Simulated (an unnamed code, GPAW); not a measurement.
## A script for SrHfO3 (GLLB-SC)

These are simulated results from GPAW 26.7.0, not measurements. The cell began as a database structure and was relaxed with r2SCAN in plane waves (unnamed code). It may be hypothetical. All runs are without spin polarisation.

The symmetry is I4/mcm (No. 140, tetragonal); conventional cell a = 5.743 Å, c = 8.294 Å, 13.68 Å³ an atom. Sr has 8 O at 2.61–2.87 Å; Hf has 6 O at 2.07–2.08 Å; O has 2 Hf at 2.08 Å and 2 Sr at 2.61 Å; O has 2 Hf at 2.07 Å and 4 Sr at 2.87 Å.

GLLB-SC is a model potential. Its fundamental gap is the Kohn-Sham gap plus a derivative discontinuity, which the script evaluates at the band edges among the listed k points. Its total energy isn't variational and serves nothing here.

Input script:

```python
import json
from ase import Atoms
from gpaw import GPAW, PW, FermiDirac

atoms = Atoms(['Sr', 'Sr', 'Hf', 'Hf', 'O', 'O', 'O', 'O', 'O', 'O'],
              cell=[[-2.871283, 2.871283, 4.147097], [2.871283, -2.871283, 4.147097], [2.871283, 2.871283, -4.147097]],
              scaled_positions=[[0.25, 0.75, 0.5], [0.75, 0.25, 0.5], [0.5, 0.5, -0.0], [-0.0, 0.0, -0.0], [0.695852, 0.195852, 0.891703], [0.195852, 0.304148, 0.5], [0.804148, 0.695852, 0.5], [0.304148, 0.804148, 0.108297], [0.75, 0.75, -0.0], [0.25, 0.25, -0.0]],
              pbc=True)
calc = GPAW(mode=PW(400), xc='GLLBSC', kpts={'size': (4, 4, 4), 'gamma': True},
            occupations=FermiDirac(0.02), maxiter=100, legacy_gpaw=True, txt='gpaw.txt')
atoms.calc = calc
res = {'energy': atoms.get_potential_energy(force_consistent=True)}
res['electrons'] = calc.get_number_of_electrons()
res['k'] = calc.get_ibz_k_points().tolist()
res['levels'] = [calc.get_eigenvalues(kpt=i).tolist() for i in range(len(res['k']))]
points = [[0.0, 0.0, 0.0], [0.0, 0.0, 0.5], [0.25, 0.25, 0.25], [0.0, 0.5, 0.0], [0.5, 0.5, -0.5], [0.36984, 0.63016, -0.36984], [-0.36984, 0.36984, 0.36984], [-0.239681, 0.239681, 0.5], [0.5, 0.5, -0.239681], [0.0, 0.0, 0.364583]]
bands = calc.fixed_density(kpts=points, symmetry='off', nbands=round(res['electrons']) // 2 + 6, convergence={'bands': -2}, txt='bands.txt')
res['points'] = [bands.get_eigenvalues(kpt=i).tolist() for i in range(len(points))]
homo, lumo = bands.get_homo_lumo()
potential = calc.hamiltonian.xc.response.calculate_discontinuity_potential(homo, lumo)
res['discontinuity'] = bands.hamiltonian.xc.response.calculate_discontinuity(potential)
json.dump(res, open('results.json', 'w'))
print('free energy (eV):', round(res['energy'], 5))
```

Command: `python run.py`.

The log gpaw.txt, trimmed of paths, versions and times, then the last line on the terminal. An iter line gives the energy in eV and the logarithms of the changes of orbitals (plane waves alone) and density (c: converged):

```
___ ___ ___ _ _ _
 |   |   |_  | | | |

 | | | | | . | | | |

 |__ |  _|___|_____|  26.7.0
 |___|_|

Input parameters:
  kpts: {gamma: True,
         size: (4, 4, 4)}
  maxiter: 100
  mode: {ecut: 400.0,
         name: pw}
  occupations: {fixmagmom: False,
                name: fermi-dirac,
                width: 0.02}
  xc: GLLBSC

System changes: positions, numbers, cell, pbc, initial_charges, initial_magmoms

Initialize ...

species:
  Sr:
    name:    Strontium
    Z:       38.0
    valence: 10
    core:    28
    charge:  0.0  # [|e|]
    compensation charges:
      type: gauss
      rc: 0.40  # [Å]
      lmax: 2
    cutoffs:
      filter: 2.39  # [Å]
      core: 1.82  # [Å]
    projectors
    | kind |    occ | energy [eV] | rcut [Å] |

    |------|--------|-------------|----------|

    |   4s |  2.000 |     -40.757 |    1.291 |

    |   5s |  2.000 |      -5.012 |    1.291 |

    |   4p |  6.000 |     -22.709 |    1.291 |

    |    p |        |       4.502 |    1.291 |

    |    d |        |       0.000 |    1.254 |

    Using partial waves for Sr as LCAO basis

  Hf:
    name:    Hafnium
    Z:       72.0
    valence: 12
    core:    60
    charge:  0.0  # [|e|]
    compensation charges:
      type: gauss
      rc: 0.41  # [Å]
      lmax: 2
    cutoffs:
      filter: 2.36  # [Å]
      core: 3.84  # [Å]
    projectors
    | kind |    occ | energy [eV] | rcut [Å] |

    |------|--------|-------------|----------|

    |   5s |  2.000 |     -67.812 |    1.397 |

    |   6s |  2.000 |      -5.662 |    1.397 |

    |   5p |  6.000 |     -36.164 |    1.307 |

    |   6p |  0.000 |      -1.638 |    1.307 |

    |   5d |  2.000 |      -2.986 |    1.334 |

    |    d |        |      24.226 |    1.334 |

    Using partial waves for Hf as LCAO basis

  O:
    name:    Oxygen
    Z:       8.0
    valence: 6
    core:    2
    charge:  0.0  # [|e|]
    compensation charges:
      type: gauss
      rc: 0.21  # [Å]
      lmax: 2
    cutoffs:
      filter: 1.17  # [Å]
      core: 0.83  # [Å]
    projectors
    | kind |    occ | energy [eV] | rcut [Å] |

    |------|--------|-------------|----------|

    |   2s |  2.000 |     -28.986 |    0.688 |

    |   2p |  4.000 |     -13.358 |    0.598 |

    |    s |        |      -1.774 |    0.688 |

    |    p |        |      13.853 |    0.598 |

    |    d |        |       0.000 |    0.619 |

    Using partial waves for O as LCAO basis

Reference energy: -1004617.277384  # eV

Spin-paired calculation

Convergence criteria:
 Maximum [total energy] change in last 3 cyles: 0.0005 eV / valence electron
 Maximum integral of absolute [dens]ity change: 0.0001 electrons / valence electron
 Maximum integral of absolute [eigenst]ate change: 4e-08 eV^2 / valence electron
 Maximum number of scf [iter]ations: 100
 (Square brackets indicate name in SCF output, whereas a 'c' in
 the SCF output indicates the quantity has converged.)

Symmetries present (total): 2

  ( 1  0  0)  (-1  0  0)
  ( 0  1  0)  ( 0 -1  0)
  ( 0  0  1)  ( 0  0 -1)

64 k-points: 4 x 4 x 4 Monkhorst-Pack grid + [1/8,1/8,1/8]
36 k-points in the irreducible part of the Brillouin zone
       k-points in crystal coordinates                weights
[... 1 lines left out ...]
   1:     0.00000000    0.00000000    0.25000000          2/64
   2:     0.00000000    0.00000000    0.50000000          1/64
   3:     0.00000000    0.25000000   -0.25000000          2/64
   4:     0.00000000    0.25000000    0.00000000          2/64
   5:     0.00000000    0.25000000    0.25000000          2/64
   6:     0.00000000    0.25000000    0.50000000          2/64
   7:     0.00000000    0.50000000    0.00000000          1/64
   8:     0.00000000    0.50000000    0.25000000          2/64
   9:     0.00000000    0.50000000    0.50000000          1/64
          ...
  35:     0.50000000    0.50000000    0.50000000          1/64

Wave functions: Plane wave expansion
  Cutoff energy: 400.000 eV
  Number of coefficients (min, max): 2470, 2497
  Pulay-stress correction: 0.000000 eV/Ang^3 (de/decut=0.000000)
  Using FFTW library
  ScaLapack parameters: grid=1x1, blocksize=None
  Wavefunction extrapolation:
    Improved wavefunction reuse through dual PAW basis

Occupation numbers: Fermi-Dirac:
  width: 0.0200  # eV

Eigensolver
   Davidson(niter=2)

Densities:
  Coarse grid: 27*27*27 grid
  Fine grid: 54*54*54 grid
  Total Charge: 0.000000

Density mixing:
  Method: separate
  Backend: msr1
  Linear mixing parameter: 0.05
  old densities: 10
  Width of damping distribution: 1.1
  Damping of long wavelength oscillations: 20

Hamiltonian:
  XC and Coulomb potentials evaluated on a 54*54*54 grid
  Using the GLLBSC Exchange-Correlation functional
  External potential:
    NoExternalPotential

XC parameters: GLLBSC functional being used consists of
  -----------------------------------------------------------------------
  | Weight | Module     | Description                                   |

  -----------------------------------------------------------------------
  |  1.000 | SCREENING  | GGA_X_PBE_SOL with 2 nearest neighbor stencil |

  |  1.000 | RESPONSE   | eps=0.0500 eV                                 |

  |  1.000 | XC         | GGA_C_PBE_SOL with 2 nearest neighbor stencil |

  -----------------------------------------------------------------------

Total number of cores used: 1

Number of atoms: 10
Number of atomic orbitals: 60
Number of bands in calculation: 52
Number of valence electrons: 80
Bands to converge: occupied

... initialized

Initializing position-dependent things.

Density initialized from atomic densities
Creating initial wave functions:
  52 bands from LCAO basis set
Positions:
   0 Sr     2.871283    0.000000    2.073548    ( 0.0000,  0.0000,  0.0000)
   1 Sr     0.000000    2.871283    2.073548    ( 0.0000,  0.0000,  0.0000)
   2 Hf     0.000000    0.000000    4.147097    ( 0.0000,  0.0000,  0.0000)
   3 Hf     0.000000    0.000000    0.000000    ( 0.0000,  0.0000,  0.0000)
   4 O      1.124690    3.995973    0.000004    ( 0.0000,  0.0000,  0.0000)
   5 O      1.746590    1.124693    0.000000    ( 0.0000,  0.0000,  0.0000)
   6 O      1.124693    1.746590    4.147097    ( 0.0000,  0.0000,  0.0000)
   7 O      1.746593   -1.124690    4.147093    ( 0.0000,  0.0000,  0.0000)
   8 O      0.000000    0.000000    6.220645    ( 0.0000,  0.0000,  0.0000)
   9 O      0.000000    0.000000    2.073548    ( 0.0000,  0.0000,  0.0000)

Unit cell:
           periodic     x           y           z      points  spacing
  1. axis:    yes   -2.871283    2.871283    4.147097    27     0.1749
  2. axis:    yes    2.871283   -2.871283    4.147097    27     0.1749
  3. axis:    yes    2.871283    2.871283   -4.147097    27     0.1504

  Lengths:   5.804046   5.804046   5.804046
  Angles:  120.699569 120.699569  88.792523

Effective grid spacing dv^(1/3) = 0.1908

iter:   1  -100.814723
iter:   2   -97.517893   -0.87  -0.90
iter:   3   -73.114142   +0.37  -0.92
iter:   4   -74.295567   -0.90  -1.21
iter:   5   -78.876380   -0.64  -1.44
iter:   6   -72.195456   -0.87  -1.36
iter:   7   -71.795381   -1.34  -2.39
iter:   8   -72.167862   -3.15  -2.31
iter:   9   -72.181797   -3.82  -2.66
iter:  10   -72.173793c  -4.33  -2.97
iter:  11   -72.188410c  -4.41  -3.11
iter:  12   -72.227684   -4.03  -3.39
iter:  13   -72.211857c  -5.44  -3.52
iter:  14   -72.203147c  -5.87  -3.78
iter:  15   -72.203027c  -6.49  -4.43c
iter:  16   -72.203254c  -7.30  -4.71c
iter:  17   -72.201934c  -6.90  -4.70c
iter:  18   -72.201625c  -7.52c -5.53c

Converged after 18 iterations.

Energy contributions relative to reference atoms: (reference = -1004617.277384)

Kinetic:        +38.927000
Potential:      -26.918442
External:        +0.000000
XC:             -83.409931
Entropy (-ST):   -0.000000
Local:           -0.800252
SIC:             +0.000000
--------------------------
Free energy:    -72.201625
Extrapolated:   -72.201625

GLLBSC response reference energy: 3.38804 eV (from HOMO)

Showing only first 2 kpts
 Kpt  Band  Eigenvalues  Occupancy
  0    38      3.36358    2.00000
  0    39      3.36394    2.00000
  0    40      8.90953    0.00000
  0    41      8.91637    0.00000

  1    38      3.13653    2.00000
  1    39      3.38680    2.00000
  1    40      9.07598    0.00000
  1    41      9.84659    0.00000

Fermi level: 4.76060

Gap: 5.521 eV
Transition (v -> c):
  (s=0, k=2, n=39, [0.00, 0.00, 0.50]) -> (s=0, k=0, n=40, [0.00, 0.00, 0.00])
Direct/indirect transitions are different
Direct gap: 5.546 eV
Transition at: (s=0, k=0, n=39, [0.00, 0.00, 0.00])

free energy (eV): -72.20163
```

The gap in the log is over the mesh alone; results.json adds the listed points. GLLB-SC gives a gap of 7.12 eV (5.512 eV Kohn-Sham over the listed points plus 1.613 eV discontinuity). On the same cell, plane-wave PBE (unnamed code, 6×6×6 k points and the special points) gives a gap of 4.17 eV and r2SCAN a gap of 4.70 eV; on shared hosts these took about 21 and 42 core-seconds on the 10-atom cell. Spin-orbit coupling, left out in all these runs, can cut or reorder the gap by tenths of an eV, up to about 1 eV with Pb or Bi.

Spin-orbit coupling is left out, which matters wherever the heavy atoms make up the band edges.
